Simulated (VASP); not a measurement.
# SnS₂: optical spectrum of independent particles, by functional and spin-orbit coupling

SnS₂, P-3m1 (no. 164), 3 atoms in the cell.

| Functional | Spin-orbit coupling | ε at zero frequency, electronic | Refractive index at 1064 nm | Direct gap on the mesh (eV) |
|---|---|---|---|---|
| PBE | no | 8.71 | 3.06 | 1.97 |
| LDA | no | 9.41 | 3.20 | 1.77 |
| PBEsol | no | 9.08 | 3.13 | 1.88 |
| r2SCAN | no | 7.61 | 2.83 | 2.30 |
| TB-mBJ | no | 6.57 | 2.61 | 2.71 |
| AM05 | no | 8.89 | 3.10 | 1.92 |
| PBE | yes | 8.72 | 3.06 | 1.97 |
| TB-mBJ | yes | 6.58 | 2.62 | 2.71 |

Limits: rows 1, 2, 3, 4, 5, 6: spin-orbit coupling is left out, which can matter with atoms this heavy; the pull between electron and hole is left out; ε and the spectrum are means over the tensor's diagonal, which can differ by direction here.

## Input of the first row

INCAR:
```
ALGO = Normal ; CSHIFT = 0.1
EDIFF = 1E-7 ; ENCUT = 300
GGA = PE ; ISMEAR = 0
KPAR = 4 ; LASPH = T
LCHARG = F ; LOPTICS = T
LWAVE = T ; NBANDS = 33
NEDOS = 2000 ; PREC = Accurate
SIGMA = 0.02
```

KPOINTS:
```
k-points
0
Gamma
  10 10 6
```

POSCAR:
```
SnS2
1.0
    3.6390000000      0.0000000000      0.0000000000
   -1.8195000000      3.1514664444      0.0000000000
    0.0000000000      0.0000000000      5.8680000000
Sn S
1 2
Direct
    0.0000000000      0.0000000000      0.0000000000
    0.6666666667      0.3333333333      0.7500000000
    0.3333333333      0.6666666667      0.2500000000
```

Commands:
```
cat potpaw_PBE.64/Sn_d/POTCAR potpaw_PBE.64/S/POTCAR > POTCAR
mpirun -np 4 vasp_std > vasp.out
```

Changes of row 7 against the first:
```
- NBANDS = 33
+ NBANDS = 66
+ LSORBIT = True
+ MAGMOM = 9*0
+ GGA_COMPAT = False
- mpirun -np 4 vasp_std > vasp.out
+ mpirun -np 4 vasp_ncl > vasp.out
```

VASP 6.6.1 took 13 s on 4 cores (AMD EPYC 9R45 (Zen 5)), a shared host.
